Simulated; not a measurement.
A relaxation computed with an electronic-structure code, from input to last step.

```yaml
crystal:
  lattice:
    - [-1.7288612303, 1.7288612303, 2.1596312557]
    - [1.7288612303, -1.7288612303, 2.1596312557]
    - [1.7288612303, 1.7288612303, -2.1596312557]
  atoms:
    - { symbol: Zr, position: [0.0, 0.0, 0.0] }
    - { symbol: H, position: [0.75, 0.25, 0.5] }
    - { symbol: H, position: [0.25, 0.75, 0.5] }
basis:
  ecutwfc: 500
kpoints:
  mp_grid: { grid: [16, 16, 16] }
hamiltonian:
  xc: r2scan
scf:
  occupations: { method: gaussian, width: 0.1 }
output:
  forces: true
  stress: true
  eigenvalues: true
  write_density: true
  write_potential: true
  elf: true
  volumetric_format: npy
relax:
  adjacent_minimum: "off"
  f_tol: 0.01
  max_steps: 30
  cell: { stress_tol: 0.1, fix: [volume] }
```

```bash
dft run input.yaml --threads 1 --pin off --max-ram 2560MiB --backend cpu --events-out ev --progress --plain --runs-dir out
```

Computed with DFT r2SCAN, scalar-relativistic, plane waves, PAW.

The volume is held at 0.94 times that of the relaxed cell.

Of 4 frames 3 are shown, positions in Å and forces in eV/Å; the SCF threshold varies from step to step. Steps run on the plane waves of an earlier cell, with a Pulay correction in the pressure. The basis is chosen afresh for the last frame, the zero of the energies, and at times for earlier ones too; energy and pressure step there, also at an unchanged geometry.

```xyz
3
Lattice="-1.7289 1.7289 2.1596 1.7289 -1.7289 2.1596 1.7289 1.7289 -2.1596" Properties=species:S:1:pos:R:3:forces:R:3 pbc="T T T" step=1 free_energy_over_end_meV_per_atom=0.11 pressure_GPa=9.66
Zr    0.0000    0.0000    0.0000    0.0000    0.0000    0.0000
H     0.0000    1.7289    1.0798    0.0000    0.0000    0.0000
H     1.7289    0.0000    1.0798    0.0000    0.0000    0.0000
3
Lattice="-1.7354 1.7354 2.1434 1.7354 -1.7354 2.1434 1.7354 1.7354 -2.1434" Properties=species:S:1:pos:R:3:forces:R:3 pbc="T T T" step=2 free_energy_over_end_meV_per_atom=0.01 pressure_GPa=9.48
Zr    0.0000    0.0000    0.0000    0.0000    0.0000    0.0000
H     0.0000    1.7354    1.0717    0.0000    0.0000    0.0000
H     1.7354    0.0000    1.0717    0.0000    0.0000    0.0000
3
Lattice="-1.7338 1.7338 2.1474 1.7338 -1.7338 2.1474 1.7338 1.7338 -2.1474" Properties=species:S:1:pos:R:3:forces:R:3 pbc="T T T" step=4 free_energy_over_end_meV_per_atom=0.00 pressure_GPa=9.52
Zr    0.0000    0.0000    0.0000    0.0000    0.0000    0.0000
H     0.0000    1.7338    1.0737    0.0000    0.0000    0.0000
H     1.7338    0.0000    1.0737    0.0000    0.0000    0.0000
```

The run took 57 s on 1 thread of Arm Neoverse V1, on a shared host, peak memory 0.49 GiB.